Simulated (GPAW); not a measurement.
# GaAs (P6_3mc) in GPAW: settings compared, part 2 of 2

GPAW 26.7.0.

### 4 Band structure, PBE

run.py

```python
from ase.dft.bandgap import bandgap
from ase.io import read, write
from gpaw import GPAW

atoms = read('GaAs.cif')

calc = GPAW(mode='lcao',
            h=0.16,
            basis='szp(dzp)',
            xc='PBE',
            kpts={'size': (6, 6, 3), 'gamma': True},
            occupations={'name': 'fermi-dirac', 'width': 0.05},
            convergence={'density': 1e-05, 'energy': 1e-05},
            maxiter=150,
            txt='gpaw.txt')
atoms.calc = calc
energy = atoms.get_potential_energy()
forces = atoms.get_forces()
calc.write('gs.gpw')
write('result.traj', atoms)
print(f'Energy: {energy:.6f} eV')
print('Forces (eV/A):')
print(forces.round(4))
print('Fermi level:', round(calc.get_fermi_level(), 4), 'eV')
print(f'Gap: {bandgap(calc)[0]:.4f} eV, direct: {bandgap(calc, direct=True)[0]:.4f} eV')

path = atoms.cell.bandpath('GMKGALHA,LM,KH', npoints=60, eps=1e-4)
bs_calc = calc.fixed_density(kpts=path, symmetry='off', txt='bands.txt')
bs = bs_calc.band_structure()
bs.write('bs.json')
print(f'Gap on the path: {bandgap(bs_calc)[0]:.4f} eV')
```

GaAs.cif

```cif
data_GaAs
_cell_length_a 3.99359044
_cell_length_b 3.99359044
_cell_length_c 6.58610919
_cell_angle_alpha 90.00000000
_cell_angle_beta 90.00000000
_cell_angle_gamma 120.00000000
_space_group_name_H-M_alt 'P6_3mc'
_space_group_name_Hall 'P 6c -2c'
_space_group_IT_number 186
loop_
_space_group_symop_operation_xyz
'x,y,z'
'x-y,x,z+1/2'
'-y,x-y,z'
'-x,-y,z+1/2'
'-x+y,-x,z'
'y,-x+y,z+1/2'
'y,x,z+1/2'
'x,x-y,z'
'x-y,-y,z+1/2'
'-y,-x,z'
'-x,-x+y,z+1/2'
'-x+y,y,z'
loop_
_atom_site_label
_atom_site_type_symbol
_atom_site_symmetry_multiplicity
_atom_site_Wyckoff_symbol
_atom_site_fract_x
_atom_site_fract_y
_atom_site_fract_z
_atom_site_occupancy
As1 As 2 b 0.6666666667 0.3333333333 0.8740159000 1
Ga1 Ga 2 b 0.6666666667 0.3333333333 0.4999841000 1
```

Potentials or basis: GPAW PAW data sets (gpaw-data 1.2.1), lcao:szp(dzp).

Started as:

```
OMP_NUM_THREADS=1 python run.py
```

gpaw.txt:

```text
__  _  _
 | _ |_)|_||  |
 |__||  | ||/\| - 26.7.0

Input parameters:
  mode=LCAO(),
  basis={'default': 'szp(dzp)'},
  convergence={'density': 1e-05, 'energy': 1e-05},
  h=0.16,
  kpts=MonkhorstPack(size=(6, 6, 3), gamma=True),
  maxiter=150,
  occupations=Occupations(name='fermi-dirac', width=0.05),
  xc=XC(name='PBE')

        Ga
            As

            Ga
        As

Atoms  # Å, Bohr magnetons
|   | symbol |        x |        y |        z |    initial magnetic moments |
|---|--------|----------|----------|----------|-----------------------------|
| 0 |     As | 1.996795 | 1.152850 | 5.756364 | ( 0.0000,  0.0000,  0.0000) |
| 1 |     As | 0.000000 | 2.305701 | 2.463310 | ( 0.0000,  0.0000,  0.0000) |
| 2 |     Ga | 1.996795 | 1.152850 | 3.292950 | ( 0.0000,  0.0000,  0.0000) |
| 3 |     Ga | 0.000000 | 2.305701 | 6.586004 | ( 0.0000,  0.0000,  0.0000) |

Unit cell  # Å
| periodic |         x |        y |        z |  lengths |     angles |
[... 343 lines left out ...]
Energy contributions relative to reference atoms: (reference = -228775.290258)

Energy contributions:
  Kinetic:          33.987504
  Coulomb:         -29.529420
  Zero:              0.123651
  External:          0.000000
  Xc:              -19.908867
  Entropy:          -0.000123
  Spinorbit:         0.000000
  ----------------------------
  Free energy:     -15.327254
  Extrapolated:    -15.327193

dipole moment: (-0.000000, 0.000000, 20.869486)  # |e|*Ang

Fermi level: 4.997
Eigenvalues  # (at kpt = [0.000, 0.000, 0.000])
| band index |      eig [eV] | occ [0-2] |
|------------|---------------|-----------|
|          0 |        -8.049 |     2.000 |
|          1 |        -6.427 |     2.000 |
|          2 |        -1.852 |     2.000 |
|          3 |         3.502 |     2.000 |
|          4 |         3.502 |     2.000 |
|          5 |         4.559 |     2.000 |
|          6 |         4.737 |     1.989 |
|          7 |         4.737 |     1.989 |
|          8 |         5.220 |     0.023 |
|          9 |         5.561 |     0.000 |
|         10 |         8.464 |     0.000 |
|         11 |         8.464 |     0.000 |
|         12 |         8.840 |     0.000 |
|         13 |        10.526 |     0.000 |

Gap: 0.483 eV
Transition (v -> c):
  (s=0, k=0, n=7, [0.00, 0.00, 0.00]) -> (s=0, k=0, n=8, [0.00, 0.00, 0.00])
No difference between direct/indirect transitions

Forces  # eV/Ang
|        x |        y |        z |
|----------|----------|----------|
| -0.00000 |  0.00000 | -0.04465 |  # As   0
|  0.00000 | -0.00000 | -0.04465 |  # As   1
|  0.00000 |  0.00000 |  0.04280 |  # Ga   2
|  0.00000 |  0.00000 |  0.04280 |  # Ga   3

# Writing to gs.gpw (mode='')
```

bands.txt:

```text
convergence criteria:
- Maximum integral of absolute [eigenst]ate change: 4e-08 eV^2 / valence electron
maximum number of iterations: 150

SCF iterations
|iter     | |      energy | eigst |  dens |
|---------|-|-------------|-------|-------|
|iter:   1| |             |      c|       |
[... 60 lines left out ...]
         [0.5       , 0.        , 0.5       ],
         [0.5       , 0.        , 0.375     ],
         [0.5       , 0.        , 0.25      ],
         [0.5       , 0.        , 0.125     ],
         [0.5       , 0.        , 0.        ],
         [0.33333333, 0.33333333, 0.        ],
         [0.33333333, 0.33333333, 0.125     ],
         [0.33333333, 0.33333333, 0.25      ],
         [0.33333333, 0.33333333, 0.375     ],
         [0.33333333, 0.33333333, 0.5       ]])),
  maxiter=150,
  occupations=Occupations(name='fermi-dirac', width=0.05),
  symmetry=Symmetry(point_group=False, time_reversal=False),
  xc=XC(name='PBE')
```

Hardware: 1 thread of INTEL XEON PLATINUM 8581C at 2.30GHz (Emerald Rapids), shared host.

These settings aren't checked as converged: the numbers below hold their error.

Results:

| Quantity | Value |
| --- | --- |
| Free energy | -15.3273 eV |
| Largest force | 0.045 eV/Å |
| Band gap on the k mesh | 0.48 eV, direct |
| Band gap along the path | 0.48 eV, direct |

Caveat: the real-space grid adds noise to forces; the basis of atomic orbitals isn't converged, which shifts pressures, moduli and gaps.

### 5 Band structure, TPSS, spin-orbit coupling, no magnetisation

run.py

```python
import numpy as np
from ase.dft.bandgap import bandgap
from ase.io import read, write
from ase.units import GPa
from gpaw import GPAW, PW
from gpaw.spinorbit import soc_eigenstates

atoms = read('GaAs.cif')

calc = GPAW(mode=PW(600),
            xc='MGGA_X_TPSS+MGGA_C_TPSS',
            kpts={'size': (6, 6, 3), 'gamma': True},
            occupations={'name': 'fermi-dirac', 'width': 0.05},
            nbands=18,
            convergence={'density': 1e-05, 'energy': 1e-05},
            eigensolver='davidson',
            maxiter=150,
            txt='gpaw.txt')
atoms.calc = calc
energy = atoms.get_potential_energy()
forces = atoms.get_forces()
stress = atoms.get_stress()
calc.write('gs.gpw')
write('result.traj', atoms)
print(f'Energy: {energy:.6f} eV')
print('Forces (eV/A):')
print(forces.round(4))
print('Stress (GPa):', (stress / GPa).round(3))
print('Fermi level:', round(calc.get_fermi_level(), 4), 'eV')
print(f'Gap: {bandgap(calc)[0]:.4f} eV, direct: {bandgap(calc, direct=True)[0]:.4f} eV')

path = atoms.cell.bandpath('GMKGALHA,LM,KH', npoints=80, eps=1e-4)
bs_calc = calc.fixed_density(kpts=path, symmetry='off', nbands=34,
                             convergence={'bands': 'CBM+6.0', 'eigenstates': 1e-6}, txt='bands.txt')
bs = bs_calc.band_structure()
bs.write('bs.json')
print(f'Gap on the path: {bandgap(bs_calc)[0]:.4f} eV')

soc = soc_eigenstates(bs_calc, theta=90, phi=45, ignore_xc_potential=True)
np.savetxt('soc_bands.dat', soc.eigenvalues(), fmt='%.4f')
mesh = soc_eigenstates('gs.gpw', theta=90, phi=45, ignore_xc_potential=True)
np.savetxt('soc_mesh.dat', mesh.eigenvalues(), fmt='%.4f')
print('Fermi level with spin-orbit coupling:', round(mesh.fermi_level, 4), 'eV')
```

GaAs.cif

```cif
data_GaAs
_cell_length_a 3.99359044
_cell_length_b 3.99359044
_cell_length_c 6.58610919
_cell_angle_alpha 90.00000000
_cell_angle_beta 90.00000000
_cell_angle_gamma 120.00000000
_space_group_name_H-M_alt 'P1'
_space_group_name_Hall 'P 1'
_space_group_IT_number 1
loop_
_space_group_symop_operation_xyz
'x,y,z'
loop_
_atom_site_label
_atom_site_type_symbol
_atom_site_symmetry_multiplicity
_atom_site_Wyckoff_symbol
_atom_site_fract_x
_atom_site_fract_y
_atom_site_fract_z
_atom_site_occupancy
As1 As 1 a 0.6666666667 0.3333333333 0.8740159000 1
As2 As 1 a 0.3333333333 0.6666666667 0.3740159000 1
Ga1 Ga 1 a 0.6666666667 0.3333333333 0.4999841000 1
Ga2 Ga 1 a 0.3333333333 0.6666666667 0.9999841000 1
```

Potentials or basis: GPAW PAW data sets (gpaw-data 1.2.1), pw.

Started as:

```
OMP_NUM_THREADS=1 python run.py
```

The run converged. Its results:

```yaml
Free_energy: -45.9318 eV
Pressure: 2.8 GPa
Largest_force: 0.020 eV/Å
Band_gap_on_the_k_mesh: 0.56 eV, direct
Band_gap_along_the_path: 0.56 eV, direct
```

Forces on the atoms (eV/Å):
```
As   0.000  0.000 -0.020
As   0.000  0.000 -0.020
Ga   0.000  0.000  0.020
Ga   0.000  0.000  0.020
```

Stress tensor (GPa, compression positive):
```
2.87 0.00 0.00
0.00 2.87 0.00
0.00 0.00 2.57
```

Levels at the corners of the path, in eV from the valence-band top:
```tsv
point	band 14	band 15	band 16	band 17	band 18	band 19
Γ	-0.10	0.00	0.00	0.56	0.56	0.71
M	-2.58	-1.34	-1.34	1.27	1.27	2.32
K	-3.21	-2.96	-2.96	2.14	2.14	4.57
Γ	-0.10	0.00	0.00	0.56	0.56	0.71
A	-0.72	-0.72	-0.72	1.46	1.46	1.46
L	-2.20	-2.20	-2.20	1.26	1.26	1.26
H	-1.90	-1.85	-1.85	2.02	2.02	2.05
A	-0.72	-0.72	-0.72	1.46	1.46	1.46
L	-2.20	-2.20	-2.20	1.26	1.26	1.26
M	-2.58	-1.34	-1.34	1.27	1.27	2.32
K	-3.21	-2.96	-2.96	2.14	2.14	4.57
H	-1.90	-1.85	-1.85	2.02	2.02	2.05
```

Caveat: spin-orbit coupling was added after a scalar SCF, so levels and gaps hold it while energy, forces, pressure and moments don't; this program's spin-orbit splittings come out too wide for heavy elements; the PAW data sets were made with another functional, which shifts forces and pressure a little.
